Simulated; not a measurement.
Crystal: CaMg2Bi2.

```
CELL_PARAMETERS angstrom
4.73000 0.00000 0.00000
-2.36500 4.09630 0.00000
0.00000 0.00000 7.68000
ATOMIC_POSITIONS crystal
Bi 0.66667 0.33333 0.75780
Bi 0.33333 0.66667 0.24220
Ca 0.00000 0.00000 0.00000
Mg 0.66667 0.33333 0.37010
Mg 0.33333 0.66667 0.62990
```

```yaml
Program: an electronic-structure code
Task: single point
Functional: PBE
Potentials_or_basis: built-in PAW
Cutoff: "420 eV (not typed: the program's choice for these potentials)"
k_mesh: 7 × 7 × 4
Occupations: fermi-dirac, width 0.05 eV
Spin: no spin polarisation
```

On this cell: pressure 1.3 GPa; largest force 0.150 eV/Å; band gap on the k mesh 0.56 eV, direct.

The same run follows on a disturbed copy (atoms moved at random, drawn with an rms of 0.05 Å):

```xyz
5
Lattice="4.7300 0.0000 0.0000 -2.3650 4.0963 0.0000 0.0000 0.0000 7.6800" Properties=species:S:1:pos:R:3 pbc="T T T"
Bi    2.3928    1.3661    5.8175
Bi    0.0035    2.7476    1.8766
Ca    0.0094    0.0099    0.0134
Mg    2.3535    1.3486    2.8413
Mg   -0.0010    2.7619    4.8371
```

Task: What does the disturbed cell give?

Result: The energy moves by +2.0 meV/atom; pressure 1.4 GPa; largest force 0.260 eV/Å; band gap on the k mesh 0.56 eV, direct.

Forces in eV/Å, atoms in the order of the input:
```
Bi  -0.115  0.109  0.190
Bi  -0.034 -0.123 -0.226
Ca   0.009 -0.003 -0.043
Mg   0.056  0.138  0.087
Mg   0.084 -0.121 -0.008
```

Stress tensor (GPa, compression positive):
```
 1.26  0.03 -0.01
 0.03  1.74  0.14
-0.01  0.14  1.19
```

Caveats: odd divisions of the mesh miss points on the zone boundary, where band edges often lie, so the gap on the mesh can be too wide; spin-orbit coupling is left out, which as a rule narrows the gap of such compounds by several tenths of an eV.

A k mesh can miss the band edges.

Time and hardware: of two timed runs behind this (PBE single point; inputs of 5 atoms), the shorter needed 7.4 s of wall time and the longer 42 s, on 2 threads of Arm Neoverse N1. Launch command: `dft run input.yaml --threads 2 --pin off --max-ram 5120MiB --backend cpu --events-out ev --progress --plain --runs-dir out`. The hosts were shared, and the program was a development build.
